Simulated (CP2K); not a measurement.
Crystal: Te2Pd (Merenskyite).

```
CELL_PARAMETERS angstrom
4.03650 0.00000 0.00000
-2.01825 3.49571 0.00000
0.00000 0.00000 5.12620
ATOMIC_POSITIONS crystal
Te 0.66667 0.33333 0.75000
Te 0.33333 0.66667 0.25000
Pd 0.00000 0.00000 0.00000
```

Program: CP2K 2026.2. Alike in all runs: task band structure; no spin polarisation; cell as given; k mesh 8 × 8 × 5.

Order these runs on this cell by their pressure, lowest first.
A. level r2SCAN; potentials or basis POTENTIAL_UZH Te GTH-SCAN-q6, Pd GTH-SCAN-q18; TZVP-MOLOPT-SCAN-GTH basis; smearing fermi-dirac 0.1 eV; EPS_DEFAULT 1.0E-10; points a segment of the path (NPOINTS) 8; CUTOFF of the grids 675 Ry
B. level LDA; potentials or basis GTH_POTENTIALS Te GTH-PADE-q6, Pd GTH-PADE-q18; TZVP-MOLOPT-PBE-GTH basis; smearing fermi-dirac 0.05 eV; EPS_DEFAULT 1.0E-9; points a segment of the path (NPOINTS) 6; CUTOFF of the grids 500 Ry
C. level PBEsol; potentials or basis POTENTIAL_UZH Te GTH-PBE-q6, Pd GTH-PBE-q18; TZVP-MOLOPT-PBE-GTH basis; smearing fermi-dirac 0.01 eV; EPS_DEFAULT 1.0E-10; points a segment of the path (NPOINTS) 8; CUTOFF of the grids 500 Ry

B (1.9 GPa), C (6.3 GPa), A (8.5 GPa).

Caveats: the basis of atomic orbitals isn't converged, which shifts pressures, moduli and gaps; the potentials were made for another functional, which shifts forces and pressure (some runs).

Runs at the PBE level aren't shown here.

Wall times with 3 atoms in the input: LDA band structure, 19 s; PBEsol band structure, 23 s; r2SCAN band structure, 49 s. They ran on 2 threads of Arm Neoverse V2. Launch command: `OMP_NUM_THREADS=2 cp2k.psmp -i te2pd_bands.inp -o te2pd_bands.out`. Each time covers all that its run computed. The hosts were shared with other jobs, which can slow a run.
